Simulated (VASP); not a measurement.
# SiO2 (P3_221) in VASP: settings compared, part 3 of 3

VASP 6.6.1. The steps go on from the part before.

### 5 Band structure, r2SCAN

INCAR reads:

```
SYSTEM = SiO2
ALGO = Normal
EDIFF = 1E-7
ENCUT = 520
ISIF = 2
ISMEAR = 0
KPAR = 2
LASPH = .True.
LCHARG = .False.
LMIXTAU = .True.
LREAL = .False.
LWAVE = .False.
METAGGA = R2SCAN
NBANDS = 34
NELM = 100
PREC = Accurate
SIGMA = 0.02
```

KPOINTS reads:

```
k-points
0
Gamma
  6 6 6
  0 0 0
```

POSCAR reads:

```
SiO2
1.0
    4.9165578074      0.0000000000      0.0000000000
   -2.4582789037      4.2578639604      0.0000000000
    0.0000000000      0.0000000000      5.4316252501
Si O
3 6
Direct
    0.4687982300      0.0000000000      0.6666666667
    0.5312017700      0.5312017700      0.0000000000
    0.0000000000      0.4687982300      0.3333333333
    0.7314397900      0.1445383600      0.4521804000
    0.8554616400      0.5869014300      0.1188470667
    0.4130985700      0.2685602100      0.7855137333
    0.2685602100      0.4130985700      0.2144862667
    0.5869014300      0.8554616400      0.8811529333
    0.1445383600      0.7314397900      0.5478196000
```

KPOINTS_OPT reads:

```
path GMKGALHA,LM,KH
20
line-mode
reciprocal
 0.0000000000  0.0000000000  0.0000000000  G
 0.5000000000  0.0000000000  0.0000000000  M

 0.5000000000  0.0000000000  0.0000000000  M
 0.3333333333  0.3333333333  0.0000000000  K

 0.3333333333  0.3333333333  0.0000000000  K
 0.0000000000  0.0000000000  0.0000000000  G

 0.0000000000  0.0000000000  0.0000000000  G
 0.0000000000  0.0000000000  0.5000000000  A

 0.0000000000  0.0000000000  0.5000000000  A
 0.5000000000  0.0000000000  0.5000000000  L

 0.5000000000  0.0000000000  0.5000000000  L
 0.3333333333  0.3333333333  0.5000000000  H

 0.3333333333  0.3333333333  0.5000000000  H
 0.0000000000  0.0000000000  0.5000000000  A

 0.5000000000  0.0000000000  0.5000000000  L
 0.5000000000  0.0000000000  0.0000000000  M

 0.3333333333  0.3333333333  0.0000000000  K
 0.3333333333  0.3333333333  0.5000000000  H
```

Run with:

```sh
cat potpaw_PBE.64/Si/POTCAR potpaw_PBE.64/O/POTCAR > POTCAR
mpirun -np 2 vasp_std > vasp.out
```

It took 7 min on 2 MPI ranks of Intel Xeon 6975P-C (Granite Rapids), shared host; peak memory 0.33 GiB.

The run converged. Its results:

```
Free energy             : -89.4297 eV
Pressure                : 0.3 GPa
Largest force           : 0.020 eV/Å
Band gap on the k mesh  : 6.60 eV, indirect (least direct gap 6.91 eV)
Band gap along the path : 6.60 eV, indirect (least direct gap 6.89 eV)
```

Forces on the atoms (eV/Å):
```
Si   0.016  0.000  0.000
Si  -0.008 -0.014  0.000
Si  -0.008  0.014  0.000
O   -0.004 -0.006 -0.019
O    0.007  0.000 -0.019
O   -0.003  0.006 -0.019
O    0.007  0.000  0.019
O   -0.004  0.006  0.019
O   -0.003 -0.006  0.019
```

Stress tensor (GPa, compression positive):
```
0.38 0.00 0.00
0.00 0.38 0.00
0.00 0.00 0.14
```

Levels at the corners of the path, in eV from the valence-band top:
```
point  band 20  band 21  band 22  band 23  band 24  band 25  band 26  band 27  band 28  band 29
    Γ    -1.02    -1.02    -0.68    -0.30    -0.30     6.60    10.08    10.08    10.57    10.57
    M    -1.12    -1.04    -0.78    -0.27    -0.03     8.97     9.71    10.51    10.53    11.31
    M    -1.12    -1.04    -0.78    -0.27    -0.03     8.97     9.71    10.51    10.53    11.31
    K    -1.23    -1.23    -0.44    -0.44     0.00     9.64     9.64    10.17    11.29    11.35
    K    -1.23    -1.23    -0.44    -0.44     0.00     9.64     9.64    10.17    11.29    11.35
    Γ    -1.02    -1.02    -0.68    -0.30    -0.30     6.60    10.08    10.08    10.57    10.57
    Γ    -1.02    -1.02    -0.68    -0.30    -0.30     6.60    10.08    10.08    10.57    10.57
    A    -1.53    -1.21    -0.22    -0.22    -0.09     8.60     8.60     9.74    10.60    10.60
    A    -1.53    -1.21    -0.22    -0.22    -0.09     8.60     8.60     9.74    10.60    10.60
    L    -1.15    -0.89    -0.84    -0.60    -0.19     9.79    10.21    10.33    10.52    10.94
    L    -1.15    -0.89    -0.84    -0.60    -0.19     9.79    10.21    10.33    10.52    10.94
    H    -0.94    -0.94    -0.77    -0.58    -0.58     9.93    10.51    10.51    10.91    10.91
    H    -0.94    -0.94    -0.77    -0.58    -0.58     9.93    10.51    10.51    10.91    10.91
    A    -1.53    -1.21    -0.22    -0.22    -0.09     8.60     8.60     9.74    10.60    10.60
    L    -1.15    -0.89    -0.84    -0.60    -0.19     9.79    10.21    10.33    10.52    10.94
    M    -1.12    -1.04    -0.78    -0.27    -0.03     8.97     9.71    10.51    10.53    11.31
    K    -1.23    -1.23    -0.44    -0.44     0.00     9.64     9.64    10.17    11.29    11.35
    H    -0.94    -0.94    -0.77    -0.58    -0.58     9.93    10.51    10.51    10.91    10.91
```

Caveat: the PAW data sets were made with another functional, which shifts forces and pressure a little. r2SCAN opens gaps a little over a GGA but as a rule still falls short of measured ones.

### 6 The reference run

An earlier run on the cell as given: functional PBE; potentials or basis VASP PAW PBE potentials, release 64 (Si, O); cutoff 520 eV; k mesh 6 × 6 × 5; occupations fermi-dirac, width 0.05 eV; no spin polarisation.

* Pressure: 5.7 GPa
* Largest force: 0.280 eV/Å
* Band gap on the k mesh: 5.95 eV, indirect (least direct gap 6.25 eV)

### 7 Summary

```tsv
task	level	potentials or basis	k mesh	smearing	ladder	gap on the mesh (eV)	pressure (GPa)	largest force (eV/Å)
optical spectrum	r2SCAN	VASP PAW PBE potentials, release 64 (Si, O)	6 × 6 × 5	gaussian 0.1 eV	-	6.60	0.3	0.02
band structure	LDA	VASP PAW LDA potentials, release 64 (Si, O)	6 × 6 × 6	gaussian 0.02 eV	gaps	5.71	-1.3	0.03
band structure	PBE	VASP PAW PBE potentials, release 64 (Si, O)	6 × 6 × 6	gaussian 0.02 eV	gaps	5.95	5.7	0.28
band structure	r2SCAN	VASP PAW PBE potentials, release 64 (Si, O)	6 × 6 × 6	gaussian 0.02 eV	gaps	6.60	0.3	0.02
single point	PBE	VASP PAW PBE potentials, release 64 (Si, O)	6 × 6 × 5	fermi-dirac 0.05 eV	-	5.95	5.7	0.28
```

Alike in all rows: no spin polarisation; cell as given; cutoff (eV) 520.

Caveats: the PAW data sets were made with another functional, which shifts forces and pressure a little (some runs); an odd mesh through Γ misses points on the zone boundary, where band edges often lie (some runs); spectra need much finer meshes, so this one isn't converged (some runs); independent-particle spectra lack excitons (some runs).

Total energies depend on the potentials used, so only differences within one code and one set of settings carry meaning.
